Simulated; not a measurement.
Theory: DFT r2SCAN, scalar-relativistic, plane waves, PAW. Settings: cutoff 500 eV, Γ-centred meshes no coarser than 0.19 Å⁻¹ for metals and 0.3 Å⁻¹ for insulators (2π included), Gaussian smearing.

These are static lattice energies at zero pressure. Only the structures computed here compete, so a lower one can exist. For metals, differences of a few meV/atom aren't resolved. No run is spin-polarised.

4 distinct structures were compared, and only named types are asked about.

Problem. Which is lower for GaP, the wurtzite or the zinc blende structure, and by how much?

Solution. The zinc blende structure, by 9 meV/atom. It takes 20.2 Å³/atom against 20.2.

Time and hardware: 11 of the runs behind this (r2SCAN cell relaxation) took 3.8 s to 7.7 min of wall time each (median 72 s), on 1 to 8 threads of various AMD EPYC, Arm Neoverse and Intel Xeon processors (where recorded). Some shared hosts; development build.
